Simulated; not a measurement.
Runs of the program on CsCdF3. The structure is cubic, space group Pm-3m (No. 221). The conventional cell has a = 4.487 Å, b = 4.487 Å, c = 4.487 Å, α = 90.00°, β = 90.00°, γ = 90.00°. Around Cs (site symmetry m-3m) lie 12 F at 3.17 Å. Cd (site symmetry m-3m) is surrounded by 6 F at 2.24 Å. F (site symmetry 4/mmm) is surrounded by 2 Cd at 2.24 Å. The cell is a database's computed one.

| task | level | cell | cutoff (eV) | points for each segment of the path | gap on the mesh (eV) | pressure (GPa) | relaxed volume (Å³/atom) |
| --- | --- | --- | --- | --- | --- | --- | --- |
| band structure | LDA | as given | 420 | 14 | (b) | -4.6 | - |
| relaxation of cell and atoms | PBE | relaxed | 420 | - | 3.28 | 0.0 | 18.88 |
| band structure | r2SCAN | as given | 500 | 14 | (c) | (a) | - |
| relaxation of cell and atoms | LDA | relaxed | 420 | - | 3.21 | 0.0 | 16.81 |
| band structure | PBEsol | as given | 420 | 14 | 3.20 | -1.0 | - |

Alike in all rows: potentials or basis built-in PAW; no spin polarisation; k mesh 6 × 6 × 6; smearing fermi-dirac 0.05 eV.

Problem. Fill in the values left out.

Solution. (a) -0.4; (b) 3.07; (c) 4.13.

Caveats: spin-orbit coupling is left out, which moves the levels of the heavy elements; the PAW data sets come from PBE, with cores solved anew for the run's functional, which leaves a small shift of forces and pressure (some runs); the plane-wave basis is chosen anew once the cell has moved, so the energies of steps on either side of that aren't comparable (some runs).

A k mesh can miss the band edges, and the runs leave out spin-orbit coupling on Cd, Cs.

Wall times with 5 atoms in the input: PBEsol band structure, 7.3 s; LDA band structure, 8.7 s; PBE cell relaxation, 12 s; LDA cell relaxation, 13 s; r2SCAN band structure, 14 s. They ran on 2 threads of Arm Neoverse V1. Launch command: `dft run input.yaml --threads 2 --pin off --max-ram 5632MiB --backend cpu --events-out ev --progress --plain --runs-dir out`. The times give a sense of scale, and aren't a controlled comparison. The hosts were shared with other jobs. The program was a development build.
